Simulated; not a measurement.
Input and command of a plane-wave DFT calculation:

```yaml
crystal:
  lattice:
    - [5.0248993624, -2.959952527, 0.0047870894]
    - [5.0248993624, 2.959952527, 0.0047870894]
    - [-3.4458236708, 0.0, 4.8742091766]
  atoms:
    - { symbol: Hf, position: [0.670925521, 0.1338916519, 0.4276062996] }
    - { symbol: Hf, position: [0.8493141677, 0.3712571292, 0.0706850539] }
    - { symbol: Hf, position: [0.1338916519, 0.670925521, 0.9276062996] }
    - { symbol: Hf, position: [0.3712571292, 0.8493141677, 0.5706850539] }
    - { symbol: "N", position: [0.0418469419, 0.94767676, 0.7355854171] }
    - { symbol: "N", position: [0.94767676, 0.0418469419, 0.2355854171] }
    - { symbol: "N", position: [0.545976385, 0.7458395029, 0.2527505521] }
    - { symbol: "N", position: [0.7458395029, 0.545976385, 0.7527505521] }
    - { symbol: O, position: [0.2513998533, 0.4418700871, 0.2633716773] }
    - { symbol: O, position: [0.4418700871, 0.2513998533, 0.7633716773] }
basis:
  ecutwfc: 500
kpoints:
  mp_grid: { grid: [6, 6, 6] }
hamiltonian:
  xc: r2scan
scf:
  occupations: { method: gaussian, width: 0.05 }
output:
  forces: true
  stress: true
  eigenvalues: true
  write_density: true
  write_potential: true
  elf: true
  volumetric_format: npy
```

```bash
dft run input.yaml --threads 2 --pin off --max-ram 5120MiB --backend cpu --events-out ev --progress --plain --runs-dir out
```

Processor: Intel(R) Xeon(R) Processor @ 2.70GHz, 2 threads, on a host shared with other jobs.

How long does it run, and how much memory does it take?

About 88 s on 2 threads of Intel(R) Xeon(R) Processor @ 2.70GHz (shared host), peak memory 1.3 GiB. It solves 82 bands at 68 k points (the mesh reduced by symmetry) with about 3701 plane waves, in 9 SCF iterations.
